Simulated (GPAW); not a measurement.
Crystal: Co3W.

```
W Co
1.0
     3.56687    0.00000    0.00000
     0.00000    3.56687    0.00000
     0.00000    0.00000    3.56687
W Co
1 3
Direct
  0.00000 0.00000 0.00000
  0.00000 0.50000 0.50000
  0.50000 0.00000 0.50000
  0.50000 0.50000 0.00000
```

The cell comes from a database or a generator and needn't be the stable form of this composition.

| Item | Value |
| --- | --- |
| Program | GPAW 26.7.0 |
| Task | relaxation of cell and atoms |
| Functional | PBEsol |
| Dispersion | D3 |
| Potentials or basis | PAW data sets generated in the run's folder for this functional |
| Cutoff | 600 eV |
| Basis | pw |
| k mesh | 6 × 6 × 6 |
| Occupations | fermi-dirac, width 0.05 eV |
| Spin | collinear spin, ferromagnetic start |
| Starting moments | [0.0, 2.0, 2.0, 2.0] μB |

At the start: pressure -10.3 GPa; volume 11.34 Å³/atom.

Problem. How do energy, volume and symmetry change on relaxing?

Solution. Over 4 steps the energy falls by 9.5 meV/atom and the volume is 10.97 Å³/atom (-3.3 %); space group Pm-3m (No. 221, to 0.05 Å); moment 0.37 μB per cell.

Step by step:
```
step  energy change (eV)  largest force (eV/Å)  pressure (GPa)  volume (Å³)
   1              0.0000                0.0000          -10.25        45.38
   2             -0.0174                0.0000           -8.02        45.03
   3             -0.0377                0.0000            0.42        43.83
   4             -0.0381                0.0000           -0.02        43.89
```

Final structure:
```
W Co
1.0
     3.52737    0.00000    0.00000
     0.00000    3.52737    0.00000
     0.00000    0.00000    3.52737
W Co
1 3
Cartesian
  0.0000 0.0000 0.0000
  0.0000 1.7637 1.7637
  1.7637 0.0000 1.7637
  1.7637 1.7637 0.0000
```

Caveat: each step starts from the last one's moments, so a moment once lost doesn't come back; the real-space grid changes only in steps as the cell moves; pairwise dispersion overbinds metals, which lowers pressure and volume.

Cost: the PBEsol+D3 cell relaxation behind this (4 atoms in its input) took 3.4 min on one thread of Arm Neoverse V2. The host was shared with other jobs.
